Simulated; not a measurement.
MoPt:

```xyz
2
Lattice="2.8215 0.0000 0.0000 -1.4107 2.4435 0.0000 0.0000 0.0000 4.5271" Properties=species:S:1:pos:R:3 pbc="T T T"
Pt    0.0000    1.6290    2.2635
Mo    1.4107    0.8145    0.0000
```

The cell comes from a database or a generator and needn't be the stable form of this composition.

| Quantity | Value |
| --- | --- |
| Program | unnamed code |
| Task | relaxation of cell and atoms |
| Functional | PBEsol |
| Potentials or basis | built-in PAW |
| Cutoff | 420 eV (not typed: the program's choice for these potentials) |
| k mesh | 11 × 11 × 6 |
| Occupations | fermi-dirac, width 0.05 eV |
| Spin | no spin polarisation |

At the start: volume 15.61 Å³/atom.

Q: How do energy, volume and symmetry change on relaxing?

A: It ends after 5 steps and the volume is 14.98 Å³/atom (-4.0 %); space group P-6m2 (No. 187, to 0.05 Å).

Step by step:
| step | energy change (eV) | largest force (eV/Å) | volume (Å³) |
| --- | --- | --- | --- |
| 1 | 0.0000 | 0.0000 | 31.21 |
| 2 | -0.0435 | 0.0000 | 30.16 |
| 3 | -0.0449 | 0.0000 | 29.96 |
| 4 | -0.0449 | 0.0000 | 29.96 |
| 5 | -0.0445 | 0.0000 | 29.96 |

Final structure:
```
Pt Mo
1.0
     2.77836    0.00000    0.00000
    -1.38918    2.40613    0.00000
     0.00000    0.00000    4.48119
Pt Mo
1 1
Direct
  0.33333 0.66667 0.50000
  0.66667 0.33333 0.00000
```

Caveat: the plane-wave basis is chosen anew once the cell has moved, so the energies of steps on either side of that aren't comparable; the PAW data sets come from PBE, with cores solved anew for the run's functional, which leaves a small shift of forces and pressure.

Timing: the PBEsol cell relaxation behind this (2 atoms in its input) needed 22 s of wall time on 2 threads of Arm Neoverse N1, with a peak memory of 0.35 GiB. Command: `dft run input.yaml --threads 2 --pin off --max-ram 5632MiB --backend cpu --events-out ev --progress --plain --runs-dir out`. The host was shared with other jobs. The program was a development build.
